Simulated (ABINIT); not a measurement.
LaC2:

```
CELL_PARAMETERS angstrom
-1.96700 1.96700 3.28600
1.96700 -1.96700 3.28600
1.96700 1.96700 -3.28600
ATOMIC_POSITIONS crystal
La 0.00000 0.00000 0.00000
C 0.59700 0.59700 0.00000
C 0.40300 0.40300 0.00000
```

| Item | Value |
| --- | --- |
| Program | ABINIT 10.8.3 (patched build) |
| Task | relaxation of cell and atoms |
| Functional | LDA |
| Potentials or basis | JTH PAW LDA v2.0 |
| Cutoff | 544 eV |
| k mesh | 8 × 8 × 8 |
| Occupations | fermi-dirac, width 0.05 eV |
| Spin | no spin polarisation |

At the start: pressure -3.5 GPa; volume 16.95 Å³/atom.

Problem. How do energy, volume and symmetry change on relaxing?

Solution. Over 8 steps the energy falls by 12.6 meV/atom and the volume is 16.19 Å³/atom (-4.5 %); space group I4/mmm (No. 139, to 0.05 Å).

The path:
```tsv
step	energy change (eV)	largest force (eV/Å)	pressure (GPa)	volume (Å³)
1	0.0000	0.8149	-3.48	50.86
2	-0.0181	0.1171	-3.67	50.32
3	-0.0363	0.2188	-1.02	48.95
4	-0.0376	0.0615	-0.04	48.59
5	-0.0377	0.0164	0.04	48.57
6	-0.0379	0.0173	0.04	48.55
7	-0.0379	0.0049	0.01	48.55
8	-0.0379	0.0002	0.00	48.56
```

Final structure:
```yaml
crystal:
  lattice:
    - [-1.93272, 1.93272, 3.24974]
    - [1.93272, -1.93272, 3.24974]
    - [1.93272, 1.93272, -3.24974]
  atoms:
    - { symbol: La, position: [0.00000, 0.00000, 0.00000] }
    - { symbol: C, position: [0.59890, 0.59890, 0.00000] }
    - { symbol: C, position: [0.40110, 0.40110, 0.00000] }
```

Caveat: the atomic spheres overlap.

Timing: the LDA cell relaxation behind this (3 atoms in its input) took 53 s on 4 MPI ranks of AMD EPYC 9R45 (Zen 5). Launch command: `mpirun --bind-to none -np 4 abinit run.abi > log 2>&1`. The host was shared with other jobs.
